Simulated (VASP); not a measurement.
This VASP 6.6.1 run on NbC (Niobocarbide) needs a look.

run.py

```python
from ase.calculators.vasp import Vasp
from ase.dft.bandgap import bandgap
from ase.io import read

atoms = read('NbC.cif')
calc = Vasp(
    directory='calc',
    xc='pbe0',
    pp='PBE',
    setups='recommended',
    prec='Accurate',
    encut=150,
    ediff=1e-07,
    ismear=-1,
    sigma=0.05,
    lreal=False,
    lasph=True,
    nelm=83,
    algo='Normal',
    isif=2,
    lwave=False,
    lcharg=False,
    precfock='Fast',
    ivdw=13,
    kpts=[5, 5, 5],
    gamma=True,
    nbands=16,
)
atoms.calc = calc

print('energy (eV):', atoms.get_potential_energy())
print('free energy (eV):', atoms.get_potential_energy(force_consistent=True))
print('forces (eV/A):')
print(atoms.get_forces())
print('stress (eV/A^3, Voigt):', atoms.get_stress())
print('Fermi level (eV):', calc.get_fermi_level())
gap, top, bottom = bandgap(calc)
print('band gap (eV):', gap, 'from (spin, k, band)', top, 'to', bottom)
```

NbC.cif

```cif
data_NbC
_cell_length_a 3.16013092
_cell_length_b 3.16013092
_cell_length_c 3.16013092
_cell_angle_alpha 60.00000000
_cell_angle_beta 60.00000000
_cell_angle_gamma 60.00000000
_space_group_name_H-M_alt 'P1'
_space_group_name_Hall 'P 1'
_space_group_IT_number 1
loop_
_space_group_symop_operation_xyz
'x,y,z'
loop_
_atom_site_label
_atom_site_type_symbol
_atom_site_symmetry_multiplicity
_atom_site_Wyckoff_symbol
_atom_site_fract_x
_atom_site_fract_y
_atom_site_fract_z
_atom_site_occupancy
Nb1 Nb 1 a 0.0000000000 0.0000000000 0.0000000000 1
C1 C 1 a 0.5000000000 0.5000000000 0.5000000000 1
```

Potentials or basis: VASP PAW PBE potentials, release 64 (Nb_sv, C).

Launch:

```bash
$ python run.py
```

Output:

```text
energy (eV): -24.37870849
free energy (eV): -24.38090716
forces (eV/A):
[[-0.  0.  0.]
 [ 0. -0.  0.]]
stress (eV/A^3, Voigt): [2.18988808 2.18988808 2.18988808 0.         0.         0.        ]
Fermi level (eV): 14.45919423
[... 2 lines left out ...]
```

OUTCAR:

```text
ENCUT = 150.000000
[... 422 lines left out ...]
  free  energy   TOTEN  =       -24.3809071635 eV

  energy  without entropy=      -24.3765098147  energy(sigma->0) =      -24.37870849
```

Question: What happened, and what is wrong with the input?

Answer: The run converged. The input holds a flaw that was put in on purpose: cutoff far too low (ENCUT = 150). The program doesn't stop on it, so the numbers can't be trusted though the run ends normally.

Cost: the PBE0+D4 single point behind this (2 atoms in its input) needed 3.6 min (wall time) on one MPI rank of Intel Xeon Platinum 8488C (Sapphire Rapids). The host was shared with other jobs.
